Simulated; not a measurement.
Level of theory: DFT PBE, scalar-relativistic, plane waves, PAW. All cells share a 420 eV cutoff and Γ-centred k meshes spaced at most about 0.3 Å⁻¹ (about 0.25 or finer for metals, 2π included). No spin polarisation.

These are static total energies at zero pressure.

Two relaxed structures of BW2:

1. Space group P4/nmm (No. 129), tetragonal, a = 3.165 Å, c = 7.858 Å. Around B lie 6 W at 2.17–2.24 Å; around W on its first site lie 1 B at 2.17 Å, 4 W at 2.64 Å, 8 W at 3.07–3.16 Å and 1 W at 3.51 Å; W on its second site is surrounded by 5 B at 2.17–2.24 Å, 12 W at 3.07–3.17 Å and 1 W at 3.51 Å.

2. Space group R-3m (No. 166), trigonal, a = 3.039 Å, c = 14.762 Å. B has 6 W at 2.17 Å; W has 3 B at 2.17 Å and 12 W at 2.96–3.08 Å.

Question: Which would you expect to be lower, and how large is the difference?

Answer: Cell 2 is lower, by 17 meV/atom. Cell 1 has space group P4/nmm (No. 129), 13.1 Å³/atom and no gap on its mesh; cell 2 has the cadmium chloride type, space group R-3m (No. 166), 13.1 Å³/atom and no gap. Counting B atoms around W (those within 1.25 times the shortest such distance or 1.15 times the sum of covalent radii; a slash parts the counts of unlike sites), cell 1 has W 1/5 and cell 2 has W 3. Both come from invented guesses. The lowest form computed isn't among them: it has space group I4/mcm (No. 140), 12.4 Å³/atom, is reached from a cell as deposited in COD and lies 226 meV/atom below the best shown.

For metals, differences of a few meV/atom aren't resolved. These runs have no spin–orbit coupling, which can matter for W. Cells relaxed within their symmetry can be saddle points. Some types were kept out of the candidates beforehand, so the set may lack a known form.
